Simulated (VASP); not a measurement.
Set up this calculation in VASP 6.6.1, as the native input.

```yaml
Task: relaxation of cell and atoms
Functional: PBE
Potentials_or_basis: VASP PAW PBE potentials, release 64 (Ir, Nb_sv)
Cutoff: 600 eV
k_mesh: 9 × 9 × 7
Occupations: fermi-dirac, width 0.05 eV
Spin: no spin polarisation
Further_INCAR_settings: ALGO = Fast; EDIFF = 1e-06; IBRION = 2; EDIFFG = -0.01; NSW = 40; ISIF = 3
```

The structure of NbIr lies in POSCAR:

```
NbIr
1.0
    2.8503474350      0.0000000000      0.0000000000
    0.0000000000      2.8503474350      0.0000000000
    0.0000000000      0.0000000000      3.8610000000
Ir Nb
1 1
Direct
    0.0000000000      0.0000000000      0.0000000000
    0.5000000000      0.5000000000      0.5000000000
```

These files were run (other wordings do the same):

INCAR

```
SYSTEM = NbIr
ALGO     = Fast           ! electronic algorithm
EDIFF    = 1E-6           ! SCF threshold, eV
EDIFFG   = -0.01          ! ionic threshold
ENCUT    = 600            ! plane-wave cutoff, eV
GGA      = PE             ! functional
IBRION   = 2              ! ionic algorithm
ISIF     = 3              ! what is computed and relaxed
ISMEAR   = -1             ! smearing method
LASPH    = .TRUE.         ! aspherical terms in the spheres
LCHARG   = .FALSE.        ! write CHGCAR
LREAL    = .FALSE.        ! projectors in reciprocal space
LWAVE    = .FALSE.        ! write WAVECAR
NELM     = 80             ! most SCF steps
NSW      = 40             ! ionic steps
PREC     = Accurate       ! precision mode
SIGMA    = 0.05           ! smearing width, eV
```

KPOINTS

```
k-points
0
G
  9 9 7
  0 0 0
```

Potentials or basis: VASP PAW PBE potentials, release 64 (Ir, Nb_sv).

Launch:

```console
$ cat potpaw_PBE.64/Ir/POTCAR potpaw_PBE.64/Nb_sv/POTCAR > POTCAR
$ mpirun -np 1 vasp_std > vasp.out
```

It gave:

* Relaxed volume: 16.03 Å³/atom
* Relaxed cell: a = 2.865 Å, b = 2.865 Å, c = 3.906 Å, α = 90.00°, β = 90.00°, γ = 90.00°
* Space group after relaxing (to 0.05 Å): P4/mmm (No. 123)
* Energy gained by relaxing: 6.8 meV/atom
* Ionic steps: 12
* Pressure after relaxing: 0.0 GPa
* Band gap on the k mesh: none (metal or under the smearing width)

Wall time 91 s on 1 thread of Intel(R) Xeon(R) 6975P-C (Granite Rapids) (shared host), peak memory 0.19 GiB.
